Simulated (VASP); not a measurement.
# CuCl2 under changes of volume

One of the cells (30.001 Å³/atom); the others are scaled copies at fixed shape and fractional positions:

```xyz
3
Lattice="4.5506 0.0000 0.0000 0.0000 4.5506 0.0000 0.0000 0.0000 4.3463" Properties=species:S:1:pos:R:3 pbc="T T T"
Cu    0.0000    0.0000    0.0000
Cl    0.0000    2.2753    0.0000
Cl    2.2753    0.0000    0.0000
```

Measurements of this composition are mostly on another form, of space group No. 12.

| Item | Value |
| --- | --- |
| Program | VASP 6.6.1 |
| Functional | PBE |
| Potentials or basis | VASP PAW PBE potentials, release 64 (Cu, Cl) |
| Cutoff | 520 eV |
| k mesh | 6 × 6 × 6 |
| Occupations | fermi-dirac, width 0.05 eV |
| Spin | no spin polarisation |

```tsv
volume (Å³/atom)	energy over the lowest point (meV/atom)	pressure (GPa)
27.648	?	?
28.236	8.18	1.9
28.824	2.64	1.1
30.001	0.00	-0.3
30.589	2.31	-0.9
31.177	6.69	-1.5
```

What does the run at 27.648 Å³/atom give?

Energy over the lowest point 17.01 meV/atom; pressure 2.8 GPa.

Worked out: A Birch-Murnaghan fit of order 3 (a polynomial in V^(-2/3)) to the other rows has its minimum at 29.71 Å³/atom with B0 = V·E''(V) = 34 GPa and B' = 4.8 at fixed shape and positions, which overstates the stiffness. It gives 16.99 meV/atom at 27.648 Å³/atom, against the run's 17.01, and -dE/dV = 2.9 GPa, against 2.8.

Energies are extrapolated to zero smearing.

Caveats: this functional lacks dispersion, which binds the layers, so the pressure and a relaxed spacing across them are unreliable; an odd number of electrons without spin polarisation forces a metal; a magnetic or distorted state may lie lower; the run has no spin polarisation.

Run times: 6 timed runs behind this (PBE equation of state; inputs of 3 atoms) took 28 to 38 s of wall time each (median 31 s), on one MPI rank of Intel Xeon 6975P-C (Granite Rapids). Launch command: `mpirun -np 1 vasp_std > vasp.out`. The hosts were shared, so the times are rough.
